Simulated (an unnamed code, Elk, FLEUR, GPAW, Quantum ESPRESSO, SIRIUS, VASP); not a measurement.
## One calculation of Ir, 7 ways

```xyz
1
Lattice="0.0000 1.9156 1.9156 1.9156 0.0000 1.9156 1.9156 1.9156 0.0000" Properties=species:S:1:pos:R:3 pbc="T T T"
Ir    0.0000    0.0000    0.0000
```

Alike in all runs: task equation of state; functional PBEsol; k mesh 12 × 12 × 12; occupations fermi-dirac, width 0.05 eV; no spin polarisation; no spin-orbit coupling.

```csv
program and potentials,plane-wave cutoff (eV),notes,equilibrium volume (Å³/atom),bulk modulus (GPa)
"Elk, all-electron APW+lo, large basis",-,-,?,?
"unnamed code, all-electron LAPW, scalar-relativistic",-,-,14.03,387.4
"VASP, PBE PAW files Ir, 520 eV",520,potentials made for PBE,14.07,390.2
"Quantum ESPRESSO, GBRV 1.5 PBEsol",612,-,14.04,387.4
"FLEUR, all-electron, FLAPW",-,-,14.04,387.5
"SIRIUS, all-electron FP-LAPW, apw+lo standard",-,-,14.03,386.8
"GPAW, PAW data sets generated for this functional",600,-,13.99,387.2
```

Estimate from the other rows what the run with Elk, all-electron APW+lo, large basis gave.

Equilibrium volume 14.04 Å³/atom; bulk modulus 387.1 GPa. The other rows, which needn't bracket it: equilibrium volume 13.99 to 14.07; bulk modulus 386.8 to 390.2.

The unnamed code was a development build. Quantum ESPRESSO was version 7.5.
